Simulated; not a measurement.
**Property card for TlBiSe2**

All numbers below come from DFT r2SCAN, scalar-relativistic, plane waves, PAW.

Settings: cutoff 500 eV, Γ-centred mesh 12×12×12 on the computed 4-atom cell, Gaussian smearing of 0.02 eV; no spin polarisation.

The structure is relaxed at this level of theory with its symmetry kept. Whether it is the stable form of this composition wasn't checked.

```yaml
crystal:
  lattice:
    - [2.13905, 1.23498, 7.61159]
    - [-2.13905, 1.23498, 7.61159]
    - [0.00000, -2.46996, 7.61159]
  atoms:
    - { symbol: Tl, position: [0.50000, 0.50000, 0.50000] }
    - { symbol: Bi, position: [0.00000, 0.00000, 0.00000] }
    - { symbol: Se, position: [0.73880, 0.73880, 0.73880] }
    - { symbol: Se, position: [0.26120, 0.26120, 0.26120] }
```

```
Space group                                                                                                                                 : R-3m (No. 166)
Volume per atom                                                                                                                             : 30.16 Å³
Formation energy from the elements' standard states (uncorrected)                                                                           : -0.508 eV/atom
Generalised Kohn–Sham band gap                                                                                                              : 0.46 eV, direct at Γ
Löwdin character of the top 1 eV of the valence band                                                                                        : Se 4p 74 %, Tl 6s 11 %
Löwdin character of the lowest 1 eV of the conduction band                                                                                  : Bi 6p 40 %, Tl 6p 30 %, Se 4p 13 %, Se 4s 12 %
Electron masses at the edge by Cartesian direction of the standard setting (m_e; degenerate bands sorted by energy; no spin-orbit coupling) : x: 0.13; y: 0.13; z: 0.16
Hole masses at the edge by Cartesian direction of the standard setting (m_e; degenerate bands sorted by energy; no spin-orbit coupling)     : x: 0.16; y: 0.16; z: 0.18
Bader charges (e)                                                                                                                           : Tl (1 in the cell) 0.56, Bi (1 in the cell) 1.15, Se (2 in the cell) -0.86
```

Spin-orbit coupling is left out, which matters for the bands of heavy elements.

Cost: 3 runs of about 6.5 core-minutes in all, on AMD EPYC 7R13 Processor (Zen 3) (shared hosts).